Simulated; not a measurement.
# HgI2: the effect of functional

The system is HgI2.

```xyz
6
Lattice="2.3668 -3.7041 0.0000 2.3668 3.7041 0.0000 0.0000 0.0000 13.9430" Properties=species:S:1:pos:R:3 pbc="T T T"
Hg    2.3668    1.1750    7.0259
Hg    2.3668   -1.1750    0.0544
I     2.3668   -0.6897    5.1742
I     2.3668    0.6897   12.1457
I     2.3668    3.0418    8.8789
I     2.3668   -3.0418    1.9074
```

Alike in all runs:

```yaml
Program: an electronic-structure code
Task: band structure
Potentials_or_basis: built-in PAW
Cutoff: "420 eV (not typed: the program's choice for these potentials)"
k_mesh: 7 × 7 × 2
Occupations: fermi-dirac, width 0.05 eV
Spin: no spin polarisation
```

| functional | gap on the mesh (eV) | pressure (GPa) | largest force (eV/Å) |
| --- | --- | --- | --- |
| LDA | ? | ? | ? |
| PBE | 2.09 | 1.7 | 0.32 |
| PBEsol | 2.04 | -0.2 | 0.10 |

Problem. What does the run with functional LDA give?

Solution. gap on the mesh 1.96 eV; pressure -1.4 GPa; largest force 0.13 eV/Å.

Caveats: the k mesh misses the band edges, so the gap on the mesh is wider than the one along the path; spin-orbit coupling is left out, which moves the levels of the heavy elements; the PAW data sets come from PBE, with cores solved anew for the run's functional, which leaves a small shift of forces and pressure (some runs); this functional lacks dispersion, which binds the layers, so the pressure and a relaxed spacing across them are unreliable (some runs).

Wall time of the runs with 6 atoms in the input: PBE band structure, 2 min on 2 threads of Intel Xeon at 2.5 GHz (Skylake/Cascade Lake); PBEsol band structure, 2.1 min on 2 threads of Intel Xeon at 2.5 GHz (Skylake/Cascade Lake); LDA band structure, 3.2 min on one thread of Intel Xeon at 2.3 GHz. Each time covers all that its run computed. The hosts were shared, so the times are rough. The program was a development build.
